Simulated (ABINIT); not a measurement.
HfS2:

```
Hf S
1.0
     3.63966    0.00000    0.00000
    -1.81983    3.15204    0.00000
     0.00000    0.00000    6.05556
Hf S
1 2
Direct
  0.00000 0.00000 0.00000
  0.33333 0.66667 0.23605
  0.66667 0.33333 0.76395
```

The cell is a database's computed one.

Base run:

| Quantity | Value |
| --- | --- |
| Program | ABINIT 10.8.3 (patched build) |
| Functional | LDA |
| Potentials or basis | JTH PAW LDA v2.0 |
| Cutoff | 544 eV |
| k mesh | 10 × 10 × 6 |
| Occupations | fermi-dirac, width 0.05 eV |
| Spin | no spin polarisation |

Its results: band gap on the k mesh 1.05 eV, indirect (least direct gap 1.82 eV); pressure -4.3 GPa; largest force 0.261 eV/Å.

Question: The run is repeated on the same cell with these changes: k mesh from 10 × 10 × 6 to 3 × 3 × 2. What comes out?

Answer: Band gap on the k mesh 1.19 eV, indirect (least direct gap 1.82 eV); pressure -3.5 GPa; largest force 0.408 eV/Å.

Caveats: some runs use coarse meshes; spin-orbit coupling is left out, which moves the levels of the heavy elements; an odd mesh through Γ misses points on the zone boundary, where band edges often lie (some runs).

Time and hardware: of two timed runs behind this (LDA single point; inputs of 3 atoms), the shorter needed 6.1 s of wall time and the longer 67 s, on one thread of Arm Neoverse V2. Launch command: `abinit run.abi > log 2>&1`. The hosts were shared, so the times are rough.
